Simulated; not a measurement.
Here is a calculation.

Contents of input.yaml:

```yaml
crystal:
  lattice:
    - [1.838, 1.0611697948, 6.4566666667]
    - [-1.838, 1.0611697948, 6.4566666667]
    - [0.0, -2.1223395895, 6.4566666667]
  atoms:
    - { symbol: Se, position: [0.261, 0.261, 0.261] }
    - { symbol: Se, position: [0.739, 0.739, 0.739] }
    - { symbol: Cu, position: [0.856, 0.856, 0.856], spin: 0.6 }
    - { symbol: Cr, position: [0.0, 0.0, 0.0], spin: 3.0 }
hamiltonian:
  xc: pbe
  pseudopotentials: { kind: paw }
magnetization:
  spin_polarized: true
kpoints:
  mp_grid: { grid: [9, 9, 9] }
scf:
  occupations: { method: fermi_dirac, width: 0.05 }
output:
  forces: true
  stress: true
  eigenvalues: true
```

Potentials or basis: built-in PAW.

Command:

```sh
$ dft run input.yaml --threads 2 --pin off --max-ram 5632MiB --backend cpu --events-out ev --progress --plain --runs-dir out
```

Question: What does it give for the site moments?

Answer: Se -0.03, -0.07; Cu -0.00; Cr +2.80 μB.

Question: What does it give for the pressure?

Answer: 1.8 GPa.

Forces on the atoms (eV/Å):
```
Se   0.000  0.000 -0.559
Se   0.000  0.000 -0.791
Cu   0.000  0.000  0.556
Cr   0.000  0.000  0.794
```

Caveat: odd divisions of the mesh miss points on the zone boundary, where band edges often lie, so the gap on the mesh can be too wide; only a ferromagnetic start was run, and an antiferromagnetic order may lie lower in energy.

The PBE single point behind this (4 atoms in its input) took 39 s on 2 threads of Arm Neoverse V2, with a peak memory of 0.64 GiB. The host was shared with other jobs. The program was a development build.
